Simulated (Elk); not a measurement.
Momentum density of Hf$_{2}$Au (I4/mmm)

```
Hf Au
1.0
    -1.61545    1.61545    5.80285
     1.61545   -1.61545    5.80285
     1.61545    1.61545   -5.80285
Hf Au
2 1
Direct
  0.34000 0.34000 0.00000
  0.66000 0.66000 0.00000
  0.00000 0.00000 0.00000
```

Unless marked otherwise, the numbers come from LDA, all-electron APW+lo in Elk 11.2.3 with local patches, scalar-relativistic. k mesh 10×10×10, Fermi-Dirac smearing of 0.027 eV, RKmax 7.5. Cell and positions are as listed in the database, not relaxed. This phase needn't be the one found at ambient conditions.

The momentum density of the 83 electrons in bands (cores left out) is summed up to 8 bohr⁻¹ and integrated over planes: J(p) = ∬ ρ(p) d²p⊥, in electrons a cell per bohr⁻¹, impulse approximation, no correlation correction.

Task: What are the directional profiles (Cartesian directions)?

Result: 

```csv
p (bohr⁻¹),J[x],J[z]
0.00,18.643,18.179
0.25,18.185,18.385
0.50,16.620,16.705
0.75,13.893,13.965
1.00,11.124,11.093
1.25,9.108,9.193
1.50,7.339,7.175
1.75,5.762,5.802
2.00,4.769,4.874
2.25,4.055,4.009
2.50,3.511,3.445
2.75,3.065,3.080
3.00,2.771,2.786
3.25,2.546,2.547
3.50,2.350,2.347
3.75,2.159,2.160
4.00,1.979,1.983
```

Task: How many electrons have |p| along the first direction under 4 bohr⁻¹?

Result: Twice the area under J[x] is 58.78 (the cutoff trims the planes, and the coarse grid in p adds an error of a per cent or so) of 83; the rest lies at higher momentum, in the tails that orthogonality to the cores and any tightly bound shells give, or beyond the cutoff.

Caveats: coarse k mesh; no spin-orbit coupling on heavy atoms; this read-out of Elk was held against a second program or published values on a few crystals only; momentum cutoff trims the tails of tight shells; anisotropy of a metal carries mesh noise.

The Elk run behind this (3 atoms in its input, one SCF iteration) took 12 min of wall time on 2 threads of Arm Neoverse N1. The command was `OMP_NUM_THREADS=2 elk`. The host was shared with other jobs, which can slow a run.
